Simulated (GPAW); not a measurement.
LiH:

```
Li H
1.0
     0.00000    2.03675    2.03675
     2.03675    0.00000    2.03675
     2.03675    2.03675    0.00000
Li H
1 1
Direct
  0.00000 0.00000 0.00000
  0.50000 0.50000 0.50000
```

| Property | Result |
| --- | --- |
| Program | GPAW 26.7.0 |
| Task | relaxation of cell and atoms |
| Functional | PBEsol |
| Dispersion | D3(BJ) |
| Potentials or basis | PAW data sets generated in the run's folder for this functional |
| Cutoff | 800 eV |
| Basis | pw |
| k mesh | 11 × 11 × 11 |
| Occupations | fermi-dirac, width 0.05 eV |
| Spin | no spin polarisation |

At the start: pressure -4.7 GPa; volume 8.45 Å³/atom.

**Question.** How do energy, volume and symmetry change on relaxing?

**Answer.** Over 4 steps the energy falls by 18.0 meV/atom and the volume is 7.34 Å³/atom (-13.2 %); space group Fm-3m (No. 225, to 0.05 Å).

Step by step:
```tsv
step	energy change (eV)	largest force (eV/Å)	pressure (GPa)	volume (Å³)
1	0.0000	0.0000	-4.65	16.90
2	-0.0025	0.0000	-4.52	16.81
3	-0.0356	0.0000	0.62	14.44
4	-0.0360	0.0000	-0.06	14.67
```

Final structure:
```cif
data_structure
_symmetry_space_group_name_H-M 'P 1'
_symmetry_Int_Tables_number 1
_cell_length_a 2.7478
_cell_length_b 2.7478
_cell_length_c 2.7478
_cell_angle_alpha 60.000
_cell_angle_beta 60.000
_cell_angle_gamma 60.000
_cell_volume 14.67
loop_
_atom_site_label
_atom_site_type_symbol
_atom_site_fract_x
_atom_site_fract_y
_atom_site_fract_z
_atom_site_occupancy
Li1 Li 0.00000 0.00000 0.00000 1
H1 H 0.50000 0.50000 0.50000 1
```

Caveat: the data sets keep Ga 3d, Li 1s and Be 1s frozen, and some such compounds lay over 1.5 % in volume off other programs; the real-space grid changes only in steps as the cell moves.

The PBEsol+D3(BJ) cell relaxation behind this (2 atoms in its input) needed 23 s on one thread of Intel Xeon Platinum 8488C (Sapphire Rapids). The host was shared, so the time is rough.
